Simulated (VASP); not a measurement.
# C: deformation potentials

C, Fd-3m (no. 227), 2 atoms in the cell. PBE, deformation potentials by finite strains; PAW potentials C (PBE set).

Variation: hydrostatic, xx deformation; Step (strain; for the hydrostatic kind the relative change of volume): 0.01; Strains: hydrostatic, xx.

## Input

INCAR.step1:
```
SYSTEM = C
PREC = Accurate ; ENCUT = 520
EDIFF = 1E-8 ; LREAL = .FALSE.
LASPH = .TRUE. ; LWAVE = .FALSE.
LCHARG = .FALSE. ; ALGO = Normal
NELM = 100 ; ISMEAR = 0
SIGMA = 0.01 ; EFERMI = MIDGAP
GGA = PE ; IBRION = 2
ISIF = 3 ; NSW = 60
EDIFFG = -0.001
```

INCAR.step2, as INCAR.step1 but for:
```
- IBRION = 2
- ISIF = 3
- NSW = 60
- EDIFFG = -0.001
+ ISYM = 0
+ NBANDS = 12
```

INCAR.step3, as INCAR.step2 but for:
```
- ISYM = 0
+ ICORELEVEL = 1
```

INCAR.step5, as INCAR.step3 but for:
```
- ICORELEVEL = 1
- NBANDS = 12
+ IBRION = 2
+ ISIF = 2
+ NSW = 40
+ EDIFFG = -0.001
```

KPOINTS.step1:
```
k-points
0
Gamma
  14 14 14
```

KPOINTS.step2:
```
k-points
0
Gamma
  16 16 16
```

KPOINTS.step3:
```
k-points
0
Gamma
  11 11 11
```

KPOINTS_OPT:
```
Gamma, valence top, conduction bottom
5
Reciprocal
 0.0000000000  0.0000000000  0.0000000000 1
 0.0000000000  0.0000000000  0.0000000000 1
 0.3750000000  0.3750000000  0.0000000000 1
 0.0000000000  0.3750000000  0.3750000000 1
 0.3750000000  0.0000000000  0.3750000000 1
```

POSCAR.step1:
```
C
1.0
    0.0000000000      1.7833700000      1.7833700000
    1.7833700000      0.0000000000      1.7833700000
    1.7833700000      1.7833700000      0.0000000000
C
2
Direct
    0.7500000000      0.7500000000      0.7500000000
    0.5000000000      0.5000000000      0.5000000000
```

POSCAR.step2:
```
C
 1.0000000000000000
    -0.0000000000000000    1.7867098995544664    1.7867098995544664
     1.7867098995544664    0.0000000000000000    1.7867098995544664
     1.7867098995544664    1.7867098995544664   -0.0000000000000000
 C
   2
Direct
  0.7500000000000000  0.7500000000000000  0.7500000000000000
  0.5000000000000000  0.5000000000000000  0.5000000000000000
```

POSCAR.step3:
```
C
 1.0000000000000000
    -0.0000000000000000    1.7807641150355047    1.7807641150355047
     1.7807641150355047    0.0000000000000000    1.7807641150355047
     1.7807641150355047    1.7807641150355047   -0.0000000000000000
 C
   2
Direct
  0.7500000000000000  0.7500000000000000  0.7499999999999998
  0.5000000000000000  0.5000000000000000  0.4999999999999999
```

POSCAR.step4:
```
C
 1.0000000000000000
    -0.0000000000000000    1.7926755364240270    1.7926755364240270
     1.7926755364240270    0.0000000000000000    1.7926755364240270
     1.7926755364240270    1.7926755364240270   -0.0000000000000000
 C
   2
Direct
  0.7499999999999999  0.7499999999999999  0.7499999999999999
  0.5000000000000000  0.5000000000000000  0.5000000000000000
```

POSCAR.step5:
```
C
 1.0000000000000000
     0.0000000000000000    1.7867098995544664    1.7867098995544664
     1.7688428005589216    0.0000000000000000    1.7867098995544664
     1.7688428005589216    1.7867098995544664    0.0000000000000000
 C
   2
Direct
  0.7500000000000000  0.7500000000000000  0.7500000000000000
  0.5000000000000001  0.4999999999999999  0.4999999999999999
```

POSCAR.step6:
```
C
   1.00000000000000
     0.0000000000000000    1.7867098995544664    1.7867098995544664
     1.7688428005589216    0.0000000000000000    1.7867098995544664
     1.7688428005589216    1.7867098995544664    0.0000000000000000
  C
     2
Direct
     0.7500000000000000    0.7500000000000000    0.7500000000000000
     0.5000000000000000    0.5000000000000000    0.5000000000000000
```

POSCAR.step7:
```
C
 1.0000000000000000
     0.0000000000000000    1.7867098995544664    1.7867098995544664
     1.8045769985500111    0.0000000000000000    1.7867098995544664
     1.8045769985500111    1.7867098995544664    0.0000000000000000
 C
   2
Direct
  0.7500000000000000  0.7499999999999999  0.7500000000000000
  0.5000000000000000  0.5000000000000000  0.5000000000000000
```

POSCAR.step8:
```
C
   1.00000000000000
     0.0000000000000000    1.7867098995544664    1.7867098995544664
     1.8045769985500111    0.0000000000000000    1.7867098995544664
     1.8045769985500111    1.7867098995544664    0.0000000000000000
  C
     2
Direct
     0.7500000000000000    0.7500000000000000    0.7500000000000000
     0.5000000000000000    0.5000000000000000    0.5000000000000000
```

Commands (each step's output is kept before the next begins):
```
cat potpaw_PBE.64/C/POTCAR > POTCAR
cp INCAR.step1 INCAR
cp KPOINTS.step1 KPOINTS
cp POSCAR.step1 POSCAR
mpirun -np 2 vasp_std > vasp.out
cp CONTCAR POSCAR
cp INCAR.step2 INCAR
cp KPOINTS.step2 KPOINTS
cp POSCAR.step2 POSCAR
mpirun -np 2 vasp_std > vasp.out
cp INCAR.step3 INCAR
cp KPOINTS.step3 KPOINTS
cp POSCAR.step3 POSCAR
mpirun -np 2 vasp_std > vasp.out
cp POSCAR.step4 POSCAR
mpirun -np 2 vasp_std > vasp.out
cp INCAR.step5 INCAR
cp POSCAR.step5 POSCAR
mpirun -np 2 vasp_std > vasp.out
cp INCAR.step3 INCAR
cp POSCAR.step6 POSCAR
mpirun -np 2 vasp_std > vasp.out
cp INCAR.step5 INCAR
cp POSCAR.step7 POSCAR
mpirun -np 2 vasp_std > vasp.out
cp INCAR.step3 INCAR
cp POSCAR.step8 POSCAR
mpirun -np 2 vasp_std > vasp.out
```

## Result

- Gap deformation potential per relative change of volume (eV): -2.17
- The same for the direct gap at Gamma per relative change of volume (eV): -2.74
- Gap deformation potential per strain xx, mean over the states that are equal without strain (eV): -2.18
- The same for the direct gap at Gamma per strain xx, mean over the states that are equal without strain (eV): -2.75

Shift of the valence top, mean over its states that are equal at rest, against the deepest core levels (eV):

| k point | per relative change of volume | per strain xx |
|---|---|---|
| 0.000 0.000 0.000 | 2.71 | 2.72 |

Shift of the conduction bottom, mean over its states that are equal at rest, against the deepest core levels (eV):

| k point | per relative change of volume | per strain xx |
|---|---|---|
| 0.375 0.375 0.000 | 0.55 | -7.38 |
| 0.000 0.375 0.375 | 0.55 | 16.39 |
| 0.375 0.000 0.375 | 0.55 | -7.38 |

Limits: Shifts of single edges take the deepest core levels as the reference, which a strain moves a little too; edges are followed at points of the search mesh, which may miss the true minimum.

VASP 6.6.1 took 136 s on 2 cores (Intel Xeon Platinum 8488C (Sapphire Rapids)), a shared host.
